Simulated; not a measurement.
Sb under changes of volume

One of the cells (31.554 Å³/atom); the others are scaled copies at fixed shape and fractional positions:

```
Sb
1.0
     3.16000    0.00000    0.00000
     0.00000    3.16000    0.00000
     0.00000    0.00000    3.16000
Sb
1
Direct
  0.00000 0.00000 0.00000
```

This isn't the form of Sb at room conditions, which is rhombohedral.

```yaml
Program: an electronic-structure code
Functional: r2SCAN
Potentials_or_basis: all-electron LAPW, scalar-relativistic
Cutoff: 184 eV (chosen from the basis error)
Basis_error_allowed: 0.001 eV/atom
k_mesh: 8 × 8 × 8
Occupations: fermi-dirac, width 0.05 eV
Spin: no spin polarisation
```

| volume (Å³/atom) | energy over the lowest point (meV/atom) | pressure (GPa) |
| --- | --- | --- |
| 29.661 | 0.00 | 0.1 |
| 30.292 | 2.23 | -1.2 |
| 30.923 | 9.18 | -2.3 |
| 31.554 | 20.28 | -3.3 |
| 32.186 | 35.08 | -4.2 |
| 32.817 | ? | ? |
| 33.448 | 74.01 | -5.6 |

**Question.** What does the run at 32.817 Å³/atom give?

**Answer.** Energy over the lowest point 53.11 meV/atom; pressure -5.0 GPa.

Worked out: A Birch-Murnaghan fit of order 3 (a polynomial in V^(-2/3)) to the other rows has its minimum at 29.70 Å³/atom with B0 = V·E''(V) = 63 GPa and B' = 4.8. It gives 53.11 meV/atom at 32.817 Å³/atom, against the run's 53.11, and -dE/dV = -5.0 GPa, against -5.0.

Energies are extrapolated to zero smearing.

Cost: 7 timed runs behind this (r2SCAN single point) took 3.5 to 3.9 s of wall time each (median 3.7 s), on one thread of Intel Xeon Platinum 8488C (Sapphire Rapids). Launch command: `dft run input.yaml --threads 1 --pin off --max-ram 3072MiB --backend cpu --events-out ev --progress --plain --runs-dir out`. The hosts were shared, and the program was a development build.
